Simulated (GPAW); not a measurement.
# MoP (P-6m2) in GPAW: a series of runs, part 2 of 2

GPAW 26.7.0. The steps go on from the part before.

### 4 Relaxation of cell and atoms, PBEsol+D3(BJ)

run.py reads:

```python
from ase.calculators.mixing import SumCalculator
from ase.filters import FrechetCellFilter
from ase.io import read, write
from ase.optimize import BFGS
from dftd3.ase import DFTD3
from gpaw import GPAW, PW, setup_paths

setup_paths.insert(0, '.')

atoms = read('MoP.xyz')

calc = GPAW(mode=PW(600),
            xc='PBEsol',
            kpts={'size': (7, 7, 6), 'gamma': True},
            occupations={'name': 'fermi-dirac', 'width': 0.05},
            nbands=20,
            convergence={'density': 1e-05, 'energy': 1e-05},
            maxiter=150,
            txt='gpaw.txt')
atoms.calc = SumCalculator([calc, DFTD3(method='pbesol', damping='d3bj')])
opt = BFGS(FrechetCellFilter(atoms), trajectory='relax.traj', logfile='-')
done = opt.run(fmax=0.05, steps=100)
calc.write('gs.gpw')
write('result.traj', atoms)
print('Converged:', done)
print('Cell:', atoms.cell.cellpar().round(4))
print('Volume:', round(atoms.get_volume(), 4))
print(atoms.get_scaled_positions().round(5))
```

MoP.xyz reads:

```xyz
2
Lattice="3.2230000000 0.0000000000 0.0000000000 -1.6115000000 2.7911998764 0.0000000000 0.0000000000 0.0000000000 3.1910000000" Properties=species:S:1:pos:R:3 pbc="T T T"
Mo     0.0000000000      0.0000000000      0.0000000000
P     -0.0000000002      1.8607999177      1.5955000000
```

Potentials or basis: PAW data sets generated in the run's folder for this functional, pw.

On the command line:

```console
$ gpaw-setup -f PBEsol Mo P
$ OMP_NUM_THREADS=1 python run.py
```

gpaw.txt:

```text
__  _  _
 | _ |_)|_||  |
 |__||  | ||/\| - 26.7.0

Input parameters:
  mode=PW(ecut=600.0),
  convergence={'density': 1e-05, 'energy': 1e-05},
  kpts=MonkhorstPack(size=(7, 7, 6), gamma=True),
  maxiter=150,
  nbands=20,
  occupations=Occupations(name='fermi-dirac', width=0.05),
  xc=XC(name='PBEsol')

Diagonalizing LCAO Hamiltonian
Converting LCAO to pw mode

         P

       Mo

Atoms  # Å, Bohr magnetons
|   | symbol |         x |        y |        z |    initial magnetic moments |
|---|--------|-----------|----------|----------|-----------------------------|
| 0 |     Mo |  0.000000 | 0.000000 | 0.000000 | ( 0.0000,  0.0000,  0.0000) |
| 1 |      P | -0.000000 | 1.860800 | 1.595500 | ( 0.0000,  0.0000,  0.0000) |

Unit cell  # Å
| periodic |         x |        y |        z |  lengths |     angles |
|----------|-----------|----------|----------|----------|------------|
|      yes |  3.223000 | 0.000000 | 0.000000 | 3.223000 |  90.000000 |
|      yes | -1.611500 | 2.791200 | 0.000000 | 3.223000 |  90.000000 |
|      yes |  0.000000 | 0.000000 | 3.191000 | 3.191000 | 120.000000 |

Number of symmetries: 12
Symmetry operations  # r_c * U_cc + t_c -> r_c
|    | kind |            matrix            |
|----|------|------------------------------|
|  0 |  σ   |  1, 1, 0,  0,-1, 0,  0, 0, 1 |
|  1 |  C2  |  1, 1, 0,  0,-1, 0,  0, 0,-1 |
|  2 |  E   |  1, 0, 0,  0, 1, 0,  0, 0, 1 |
|  3 |  σ   |  1, 0, 0,  0, 1, 0,  0, 0,-1 |
|  4 |  C3  |  0, 1, 0, -1,-1, 0,  0, 0, 1 |
|  5 |  S3  |  0, 1, 0, -1,-1, 0,  0, 0,-1 |
|  6 |  σ   |  0,-1, 0, -1, 0, 0,  0, 0, 1 |
|  7 |  C2  |  0,-1, 0, -1, 0, 0,  0, 0,-1 |
|  8 |  σ   | -1, 0, 0,  1, 1, 0,  0, 0, 1 |
|  9 |  C2  | -1, 0, 0,  1, 1, 0,  0, 0,-1 |
| 10 |  C3  | -1,-1, 0,  1, 0, 0,  0, 0, 1 |
| 11 |  S3  | -1,-1, 0,  1, 0, 0,  0, 0,-1 |

BZ-sampling:
  Number of BZ points: 294
  Number of IBZ points: 32

  Monkhorst-Pack size: [7, 7, 6]
  Monkhorst-Pack shift: [0.0, 0.0, 0.08333333333333333]

K-points  # in reciprocal-cell coordinates
|     |                                coordinates |     weight |
|-----|--------------------------------------------|------------|
|   0 | (  0.00000000,   0.00000000,   0.00000000) | 0.00340136 |
|   1 | (  0.00000000,   0.00000000,   0.16666667) | 0.00680272 |
|   2 | (  0.00000000,   0.00000000,   0.33333333) | 0.00680272 |
|   3 | (  0.00000000,   0.00000000,   0.50000000) | 0.00340136 |
|   4 | (  0.14285714,   0.00000000,   0.00000000) | 0.02040816 |
|   5 | (  0.14285714,   0.00000000,   0.16666667) | 0.04081633 |
|   6 | (  0.14285714,   0.00000000,   0.33333333) | 0.04081633 |
|   7 | (  0.14285714,   0.00000000,   0.50000000) | 0.02040816 |
|   8 | (  0.28571429,  -0.14285714,   0.00000000) | 0.02040816 |
|   9 | (  0.28571429,  -0.14285714,   0.16666667) | 0.04081633 |
| ... |                                            |            |
|  31 | (  0.42857143,   0.42857143,   0.50000000) | 0.02040816 |

Plane wave coefficients: 972
Cutoff: 600.0 eV
[... 135 lines left out ...]
dipole moment: (-7.889990, -9.342367, -11.916224)  # |e|*Ang

Fermi level: 12.257
Eigenvalues  # (at kpt = [0.000, 0.000, 0.000])
| band index |      eig [eV] | occ [0-2] |
|------------|---------------|-----------|
|          0 |       -48.810 |     2.000 |
|          1 |       -23.040 |     2.000 |
|          2 |       -22.800 |     2.000 |
|          3 |       -22.800 |     2.000 |
|          4 |        -1.563 |     2.000 |
|          5 |         8.156 |     2.000 |
[... 9 lines left out ...]
|         15 |        21.265 |     0.000 |
|         16 |        21.287 |     0.000 |
|        ... |               |           |
|         19 |        30.596 |     0.000 |

No gap
No difference between direct/indirect transitions

Stress tensor  # eV/Ang^3
|        x |        y |        z |
|----------|----------|----------|
| 0.017194 | 0.000000 | 0.000000 |
| 0.000000 | 0.017194 | 0.000000 |
| 0.000000 | 0.000000 | 0.029982 |

Forces  # eV/Ang
|       x |        y |       z |
|---------|----------|---------|
| 0.00000 |  0.00000 | 0.00000 |  # Mo   0
| 0.00000 | -0.00000 | 0.00000 |  # P    1

Interpolating wave functions to new cell

         P

       Mo

Atoms  # Å, Bohr magnetons
|   | symbol |         x |        y |         z |    initial magnetic moments |
|---|--------|-----------|----------|-----------|-----------------------------|
| 0 |     Mo | -0.000000 | 0.000000 | -0.000000 | ( 0.0000,  0.0000,  0.0000) |
| 1 |      P | -0.000000 | 1.849876 |  1.584025 | ( 0.0000,  0.0000,  0.0000) |

Unit cell  # Å
| periodic |         x |         y |         z |  lengths |     angles |
|----------|-----------|-----------|-----------|----------|------------|
|      yes |  3.204080 |  0.000000 |  0.000000 | 3.204080 |  90.000000 |
|      yes | -1.602040 |  2.774815 | -0.000000 | 3.204080 |  90.000000 |
|      yes |  0.000000 | -0.000000 |  3.168049 | 3.168049 | 120.000000 |

Number of symmetries: 12
Symmetry operations  # r_c * U_cc + t_c -> r_c
|    | kind |            matrix            |
|----|------|------------------------------|
|  0 |  σ   |  1, 1, 0,  0,-1, 0,  0, 0, 1 |
|  1 |  C2  |  1, 1, 0,  0,-1, 0,  0, 0,-1 |
|  2 |  E   |  1, 0, 0,  0, 1, 0,  0, 0, 1 |
|  3 |  σ   |  1, 0, 0,  0, 1, 0,  0, 0,-1 |
|  4 |  C3  |  0, 1, 0, -1,-1, 0,  0, 0, 1 |
|  5 |  S3  |  0, 1, 0, -1,-1, 0,  0, 0,-1 |
|  6 |  σ   |  0,-1, 0, -1, 0, 0,  0, 0, 1 |
|  7 |  C2  |  0,-1, 0, -1, 0, 0,  0, 0,-1 |
|  8 |  σ   | -1, 0, 0,  1, 1, 0,  0, 0, 1 |
|  9 |  C2  | -1, 0, 0,  1, 1, 0,  0, 0,-1 |
| 10 |  C3  | -1,-1, 0,  1, 0, 0,  0, 0, 1 |
| 11 |  S3  | -1,-1, 0,  1, 0, 0,  0, 0,-1 |

BZ-sampling:
  Number of BZ points: 294
  Number of IBZ points: 32

  Monkhorst-Pack size: [7, 7, 6]
  Monkhorst-Pack shift: [0.0, 0.0, 0.08333333333333333]
[... 627 lines left out ...]
Fermi level: 12.920
Eigenvalues  # (at kpt = [0.000, 0.000, 0.000])
| band index |      eig [eV] | occ [0-2] |
|------------|---------------|-----------|
|          0 |       -48.101 |     2.000 |
|          1 |       -22.341 |     2.000 |
|          2 |       -22.090 |     2.000 |
|          3 |       -22.090 |     2.000 |
|          4 |        -1.175 |     2.000 |
|          5 |         8.571 |     2.000 |
[... 9 lines left out ...]
|         15 |        22.093 |     0.000 |
|         16 |        22.372 |     0.000 |
|        ... |               |           |
|         19 |        31.760 |     0.000 |

No gap
No difference between direct/indirect transitions

Stress tensor  # eV/Ang^3
|         x |         y |         z |
|-----------|-----------|-----------|
| -0.041606 | -0.000000 |  0.000000 |
| -0.000000 | -0.041606 |  0.000000 |
|  0.000000 |  0.000000 | -0.047643 |

Forces  # eV/Ang
|       x |       y |       z |
|---------|---------|---------|
| 0.00000 | 0.00000 | 0.00000 |  # Mo   0
| 0.00000 | 0.00000 | 0.00000 |  # P    1

Interpolating wave functions to new cell

         P

       Mo

Atoms  # Å, Bohr magnetons
|   | symbol |         x |        y |         z |    initial magnetic moments |
|---|--------|-----------|----------|-----------|-----------------------------|
| 0 |     Mo | -0.000000 | 0.000000 | -0.000000 | ( 0.0000,  0.0000,  0.0000) |
| 1 |      P | -0.000000 | 1.835063 |  1.573900 | ( 0.0000,  0.0000,  0.0000) |

Unit cell  # Å
| periodic |         x |         y |         z |  lengths |     angles |
|----------|-----------|-----------|-----------|----------|------------|
|      yes |  3.178422 | -0.000000 |  0.000000 | 3.178422 |  90.000000 |
|      yes | -1.589211 |  2.752594 | -0.000000 | 3.178422 |  90.000000 |
|      yes |  0.000000 | -0.000000 |  3.147800 | 3.147800 | 120.000000 |

Number of symmetries: 12
Symmetry operations  # r_c * U_cc + t_c -> r_c
|    | kind |            matrix            |
|----|------|------------------------------|
|  0 |  σ   |  1, 1, 0,  0,-1, 0,  0, 0, 1 |
|  1 |  C2  |  1, 1, 0,  0,-1, 0,  0, 0,-1 |
|  2 |  E   |  1, 0, 0,  0, 1, 0,  0, 0, 1 |
|  3 |  σ   |  1, 0, 0,  0, 1, 0,  0, 0,-1 |
|  4 |  C3  |  0, 1, 0, -1,-1, 0,  0, 0, 1 |
|  5 |  S3  |  0, 1, 0, -1,-1, 0,  0, 0,-1 |
|  6 |  σ   |  0,-1, 0, -1, 0, 0,  0, 0, 1 |
|  7 |  C2  |  0,-1, 0, -1, 0, 0,  0, 0,-1 |
|  8 |  σ   | -1, 0, 0,  1, 1, 0,  0, 0, 1 |
|  9 |  C2  | -1, 0, 0,  1, 1, 0,  0, 0,-1 |
| 10 |  C3  | -1,-1, 0,  1, 0, 0,  0, 0, 1 |
| 11 |  S3  | -1,-1, 0,  1, 0, 0,  0, 0,-1 |

BZ-sampling:
  Number of BZ points: 294
  Number of IBZ points: 32

  Monkhorst-Pack size: [7, 7, 6]
  Monkhorst-Pack shift: [0.0, 0.0, 0.08333333333333333]
[... 153 lines left out ...]
Fermi level: 12.916
Eigenvalues  # (at kpt = [0.000, 0.000, 0.000])
| band index |      eig [eV] | occ [0-2] |
|------------|---------------|-----------|
|          0 |       -48.107 |     2.000 |
|          1 |       -22.349 |     2.000 |
|          2 |       -22.095 |     2.000 |
|          3 |       -22.095 |     2.000 |
|          4 |        -1.178 |     2.000 |
|          5 |         8.568 |     2.000 |
[... 9 lines left out ...]
|         15 |        22.088 |     0.000 |
|         16 |        22.351 |     0.000 |
|        ... |               |           |
|         19 |        31.734 |     0.000 |

No gap
No difference between direct/indirect transitions

Stress tensor  # eV/Ang^3
|         x |         y |         z |
|-----------|-----------|-----------|
| -0.041673 | -0.000000 |  0.000000 |
| -0.000000 | -0.041673 |  0.000000 |
|  0.000000 |  0.000000 | -0.044242 |

Forces  # eV/Ang
|        x |        y |       z |
|----------|----------|---------|
|  0.00000 | -0.00000 | 0.00000 |  # Mo   0
| -0.00000 | -0.00000 | 0.00000 |  # P    1

# Writing to gs.gpw (mode='')
```

Hardware: 1 thread of Intel Xeon at 2.80GHz (Skylake/Cascade Lake), shared host.

Results:

- Free energy: -20.5326 eV
- Relaxed volume: 13.77 Å³/atom
- Relaxed cell: a = 3.178 Å, b = 3.178 Å, c = 3.148 Å, α = 90.00°, β = 90.00°, γ = 120.00°
- Space group after relaxing (to 0.05 Å): P-6m2 (No. 187)
- Energy gained by relaxing: 18.9 meV/atom
- Ionic steps: 5
- Pressure after relaxing: -0.2 GPa
- Band gap on the k mesh: none (metal or under the smearing width)
- Dispersion energy per atom: -0.593 eV

The path:
```tsv
step	energy change (eV)	largest force (eV/Å)	pressure (GPa)	volume (Å³)
1	0.0000	0.0000	-9.89	28.71
2	-0.0263	0.0000	-5.62	28.17
3	-0.0375	0.0000	0.25	27.50
4	-0.0376	0.0000	-0.03	27.53
5	-0.0378	0.0000	-0.20	27.54
```

Final structure:
```xyz
2
Lattice="3.1784 0.0000 0.0000 -1.5892 2.7526 0.0000 0.0000 0.0000 3.1478" Properties=species:S:1:pos:R:3 pbc="T T T"
Mo    0.0000    0.0000    0.0000
P     0.0000    1.8351    1.5739
```

Caveat: the real-space grid changes only in steps as the cell moves; pairwise dispersion overbinds metals, which lowers pressure and volume.

### 5 The runs side by side

| level | potentials or basis | optimizer | fmax | max steps | gap on the mesh (eV) | pressure (GPa) | relaxed volume (Å³/atom) |
| --- | --- | --- | --- | --- | --- | --- | --- |
| PBE+D3(BJ) | GPAW PAW data sets (gpaw-data 1.2.1), pw | FIRE | 0.05 eV/Å | 60 | none | 0.0 | 14.10 |
| PBE+D3 | GPAW PAW data sets (gpaw-data 1.2.1), pw | BFGS | 0.01 eV/Å | 100 | none | 0.0 | 14.25 |
| PBEsol+D3(BJ) | PAW data sets generated in the run's folder for this functional, pw | BFGS | 0.05 eV/Å | 100 | none | -0.2 | 13.77 |

Alike in all rows: task relaxation of cell and atoms; no spin polarisation; cell relaxed; k mesh 7 × 7 × 6; cutoff (eV) 600; smearing fermi-dirac 0.05 eV.

Caveats: the real-space grid changes only in steps as the cell moves; pairwise dispersion overbinds metals, which lowers pressure and volume.

Total energies depend on the potentials used, so only differences within one code and one set of settings carry meaning.
